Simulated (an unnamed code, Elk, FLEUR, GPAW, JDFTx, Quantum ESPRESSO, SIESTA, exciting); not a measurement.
**One calculation of SnTe, 10 ways**

```xyz
2
Lattice="0.0000 3.1509 3.1509 3.1509 0.0000 3.1509 3.1509 3.1509 0.0000" Properties=species:S:1:pos:R:3 pbc="T T T"
Te    3.1509    3.1509    3.1509
Sn    0.0000    0.0000    0.0000
```

Alike in all runs: task band structure; functional LDA; k mesh 7 × 7 × 7; occupations fermi-dirac, width 0.05 eV; no spin polarisation; no spin-orbit coupling. LDA stands for any of its common fits. Pressure is positive in compression and, in plane waves, holds the error of the finite cutoff. Gaps are the smaller of the mesh's and the band path's.

```csv
program and potentials,plane-wave cutoff (eV),notes,band gap (eV),pressure (GPa)
"JDFTx, PseudoDojo-SR-LDA-0.4.1-standard with smoothed tails",1088,15 valence electrons an atom on average,0.11,-
"JDFTx, PseudoDojo-SR-LDA-0.4.1-standard",1088,15 valence electrons an atom on average,0.11,-
"Elk, all-electron APW+lo",-,-,0.11,-
"exciting, all-electron LAPW+lo, shipped species files, valence relativity iora*",-,-,0.10,-
"SIESTA, files PseudoDojo sr-lda-0.4.1-standard, DZP (energy shift 0.003 Ry; two zetas on semicore shells)",-,atomic basis; 15 valence electrons an atom on average,0.08,-0.94
"FLEUR, all-electron, FLAPW",-,-,0.11,-
"Quantum ESPRESSO, GBRV 1.5 LDA",925,10 valence electrons an atom on average,0.15,-1.78
"GPAW, the program's PAW data sets (release 1.2.1) made for this functional",600,10 valence electrons an atom on average,0.11,-1.84
"unnamed code, all-electron LAPW, scalar-relativistic",-,-,?,?
"Quantum ESPRESSO, PseudoDojo 0.4.1 SR LDA standard",1088,15 valence electrons an atom on average,0.11,-1.55
```

Problem. Estimate from the other rows what the run with the unnamed code, all-electron LAPW, scalar-relativistic gave.

Solution. Band gap 0.09 eV; pressure -1.55 GPa. The other rows, which needn't bracket it: band gap 0.08 to 0.15; pressure -1.84 to -0.94.

Time and hardware: 10 timed runs behind this (inputs of 2 atoms), on 1 to 4 threads or MPI ranks of various Arm Neoverse and Intel Xeon processors. Of these: LDA band structure in Quantum ESPRESSO (2 runs), 53 to 90 s each on 1 to 2 threads or MPI ranks. Each time covers all that its run computed. The hosts were shared, so the times are rough. The unnamed code was a development build. Quantum ESPRESSO was version 7.5.
